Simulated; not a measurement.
# Gradients around a point defect in CaF2 with Cl replacing F

Defect: Cl replacing F, neutral cell, 24 atoms; a supercell of CaF2 (fluorite type, Fm-3m) built from a refined structure from the COD, with all atoms left at the host's positions.

```cif
data_Ca8ClF15
_symmetry_space_group_name_H-M 'F-43m'
_symmetry_Int_Tables_number 216
_cell_length_a 10.9240
_cell_length_b 10.9240
_cell_length_c 10.9240
_cell_angle_alpha 90.000
_cell_angle_beta 90.000
_cell_angle_gamma 90.000
loop_
_atom_site_label
_atom_site_type_symbol
_atom_site_symmetry_multiplicity
_atom_site_Wyckoff_symbol
_atom_site_fract_x
_atom_site_fract_y
_atom_site_fract_z
Ca1 Ca 16 e 0.3750 0.1250 0.3750
Ca4 Ca 16 e 0.8750 0.8750 0.6250
Cl Cl 4 a 0.5000 0.0000 0.5000
F10 F 24 g 0.7500 0.0000 0.7500
F16 F 4 b 0.0000 0.5000 0.0000
F17 F 4 d 0.7500 0.7500 0.7500
F18 F 24 f 0.0000 0.7500 0.0000
F24 F 4 c 0.2500 0.2500 0.2500
```

One atom of each set is listed; the run and its k-mesh use a cell of 24 atoms with edges of 7.72, 7.72, 7.72 Å.

Method: Kohn–Sham DFT, PBE, plane waves and PAW, scalar-relativistic, 420 eV cutoff, Γ-centred 3×3×3 k-points, Fermi–Dirac smearing 0.01 eV.

C_Q = eQV_zz/h, which is 24.18 MHz for Q = 1 b and V_zz = 10²¹ V/m²; η = (V_xx − V_yy)/V_zz.

Moments used: Q(35Cl) = -81.12 mb; Q(43Ca) = -40.80 mb. A dash for C_Q marks nuclei without such a moment.

(1) What gradients do the nuclei at and around the defect feel?

## Answers

(1) The run is not spin-polarised.

| site | atoms alike | distance (Å) | to the next image (Å) | V_zz (10²¹ V/m²) | η | C_Q (MHz) |
| --- | --- | --- | --- | --- | --- | --- |
| Cl | 1 | 0.00 | 7.72 | 0.00 | – | 0 |
| Ca1 | 4 | 2.37 | 5.95 | -1.85 | 0.00 | 1.82 |
| F18 | 6 | 2.73 | 6.11 | -0.24 | 0.71 | – |
| F10 | 6 | 3.86 | 3.86 | -0.071 | 0.48 | – |
| Ca4 | 4 | 4.53 | 4.53 | <0.005 | – | ≈0 |
| F17 | 1 | 4.73 | 4.73 | 0.00 | – | – |
| F24 | 1 | 4.73 | 4.73 | 0.00 | – | – |
| F16 | 1 | 5.46 | 5.46 | 0.00 | – | – |

In the pure host every site is cubic and has no gradient, so all of these come from the defect and its images.

The impurity has 4 Ca at 2.37 Å.

The defect repeats with the cell of 24 atoms, so it feels its images. F10, Ca4, F17, F24 and F16 lie about as near to a second image as to the first, so V_zz and η there (zeros too) aren't those beside a lone defect. The cell keeps the host's lattice, and with the defect in it the PBE pressure is 8 GPa. The neighbours have not yet relaxed around the defect (largest force 2.9 eV/Å), and relaxing can change the values around it severalfold.

Cost: the run behind this (24 atoms in its input) needed 21 s of wall time on one thread of Arm Neoverse V2. The command was `dft run input.yaml --threads 1 --pin off --max-ram 2560MiB --backend cpu --events-out ev --progress --plain --runs-dir out`. The machine was shared with other jobs. The program was a development build.
